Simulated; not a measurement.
Crystal: VO2.

```
CELL_PARAMETERS angstrom
6.01500 -1.84650 0.00000
6.01500 1.84650 0.00000
-1.78036 0.00000 6.16820
ATOMIC_POSITIONS crystal
V 0.09800 0.09800 0.70000
V 0.90200 0.90200 0.30000
V 0.19500 0.19500 0.27500
V 0.80500 0.80500 0.72500
O 0.26200 0.26200 0.62700
O 0.73800 0.73800 0.37300
O 0.06600 0.06600 0.40500
O 0.93400 0.93400 0.59500
O 0.13700 0.13700 0.00900
O 0.86300 0.86300 0.99100
O 0.35800 0.35800 0.27100
O 0.64200 0.64200 0.72900
```

```yaml
Program: an electronic-structure code
Task: relaxation of cell and atoms
Functional: BLYP
Potentials_or_basis: built-in PAW
Cutoff: "420 eV (not typed: the program's choice for these potentials)"
k_mesh: 8 × 8 × 5
Occupations: fermi-dirac, width 0.05 eV
Spin: collinear spin, ferromagnetic start
Starting_moments: "[2.0, 2.0, 2.0, 2.0, 0.0, 0.0, 0.0, 0.0, 0.0, 0.0, 0.0, 0.0] μB"
```

At the start: volume 11.42 Å³/atom.

Problem. How do energy, volume and symmetry change on relaxing?

Solution. It ends after 12 steps and the volume is 11.77 Å³/atom (+3.1 %); space group C2/m (No. 12, to 0.05 Å); moment 4.00 μB per cell.

Step by step:
| step | energy change (eV) | largest force (eV/Å) | volume (Å³) |
| --- | --- | --- | --- |
| 1 | 0.0000 | 3.2892 | 137.02 |
| 2 | -0.7759 | 1.7372 | 140.76 |
| 3 | -1.1213 | 0.4324 | 142.25 |
| 4 | -1.1282 | 0.6243 | 141.07 |
| 5 | -1.1692 | 0.0788 | 141.02 |
| 6 | -1.1697 | 0.0765 | 141.05 |
| 7 | -1.1704 | 0.0319 | 140.99 |
| 8 | -1.1706 | 0.0023 | 140.99 |
| 9 | -1.1965 | 0.0022 | 140.99 |
| 10 | -1.1953 | 0.0221 | 141.28 |
| 11 | -1.1955 | 0.0054 | 141.26 |
| 12 | -1.1968 | 0.0053 | 141.26 |

Final structure:
```cif
data_structure
_symmetry_space_group_name_H-M 'P 1'
_symmetry_Int_Tables_number 1
_cell_length_a 6.3383
_cell_length_b 6.3383
_cell_length_c 6.5498
_cell_angle_alpha 106.051
_cell_angle_beta 106.051
_cell_angle_gamma 34.111
_cell_volume 141.26
loop_
_atom_site_label
_atom_site_type_symbol
_atom_site_fract_x
_atom_site_fract_y
_atom_site_fract_z
_atom_site_occupancy
V1 V 0.10008 0.10008 0.70198 1
V2 V 0.89992 0.89992 0.29802 1
V3 V 0.19316 0.19316 0.27295 1
V4 V 0.80684 0.80684 0.72705 1
O1 O 0.26883 0.26883 0.66269 1
O2 O 0.73117 0.73117 0.33731 1
O3 O 0.05937 0.05937 0.37014 1
O4 O 0.94063 0.94063 0.62986 1
O5 O 0.13434 0.13434 0.00581 1
O6 O 0.86566 0.86566 0.99419 1
O7 O 0.36316 0.36316 0.29265 1
O8 O 0.63684 0.63684 0.70735 1
```

Caveat: the plane-wave basis is chosen anew once the cell has moved, so the energies of steps on either side of that aren't comparable; the pressure holds a Pulay correction of +0.9 GPa for the finite cutoff; the PAW data sets come from PBE, with cores solved anew for the run's functional, which leaves a small shift of forces and pressure.

The BLYP cell relaxation behind this (12 atoms in its input) took 16 min on 4 threads of Intel Xeon at 2.5 GHz (Skylake/Cascade Lake), with a peak memory of 1.5 GiB. Launch command: `dft run input.yaml --threads 4 --pin off --max-ram 11264MiB --backend cpu --events-out ev --progress --plain --runs-dir out`. The host was shared with other jobs. The program was a development build.
